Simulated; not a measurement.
Crystal: EuZn2As2.

```
Eu As Zn
1.0
     4.20701    0.00000    0.00000
    -2.10350    3.64337    0.00000
     0.00000    0.00000    7.08760
Eu As Zn
1 2 2
Direct
  0.00000 0.00000 0.00000
  0.33333 0.66667 0.26695
  0.66667 0.33333 0.73305
  0.33333 0.66667 0.63249
  0.66667 0.33333 0.36751
```

The cell is a database's computed one.

| Quantity | Value |
| --- | --- |
| Program | unnamed code |
| Task | relaxation of cell and atoms |
| Functional | PBE |
| Dispersion | D4 |
| Potentials or basis | built-in PAW |
| Cutoff | 420 eV (not typed: the program's choice for these potentials) |
| k mesh | 7 × 7 × 4 |
| Occupations | fermi-dirac, width 0.05 eV |
| Spin | collinear spin, ferromagnetic start |
| Starting moments | [7.0, 0.0, 0.0, 0.0, 0.0] μB |

At the start: volume 21.73 Å³/atom.

Question: Where does the relaxation end?

Answer: It ends after 5 steps and the volume is 21.14 Å³/atom (-2.7 %); space group P-3m1 (No. 164, to 0.05 Å); moment 6.96 μB per cell.

Step by step:
| step | energy change (eV) | largest force (eV/Å) | volume (Å³) |
| --- | --- | --- | --- |
| 1 | 0.0000 | 0.1608 | 108.64 |
| 2 | -0.0216 | 0.1612 | 104.87 |
| 3 | -0.0253 | 0.0064 | 105.74 |
| 4 | -0.0254 | 0.0031 | 105.70 |
| 5 | -0.0241 | 0.0033 | 105.70 |

Final structure:
```
CELL_PARAMETERS angstrom
4.19863 0.00000 0.00000
-2.09931 3.63612 0.00000
0.00000 0.00000 6.92334
ATOMIC_POSITIONS crystal
Eu 0.00000 0.00000 0.00000
As 0.33333 0.66667 0.26228
As 0.66667 0.33333 0.73772
Zn 0.33333 0.66667 0.63494
Zn 0.66667 0.33333 0.36506
```

Caveat: the plane-wave basis is chosen anew once the cell has moved, so the energies of steps on either side of that aren't comparable; a cell with one magnetic atom can't hold antiferromagnetic order, which such compounds often take; without U or exact exchange the f levels are misplaced, which can close gaps and shift moments and volumes.

The PBE+D4 cell relaxation behind this (5 atoms in its input) took 17 s on 2 threads of AMD EPYC 9R45 (Zen 5), with a peak memory of 0.65 GiB. Launch command: `dft run input.yaml --threads 2 --pin off --max-ram 5632MiB --backend cpu --events-out ev --progress --plain --runs-dir out`. The host was shared, so the time is rough. The program was a development build.
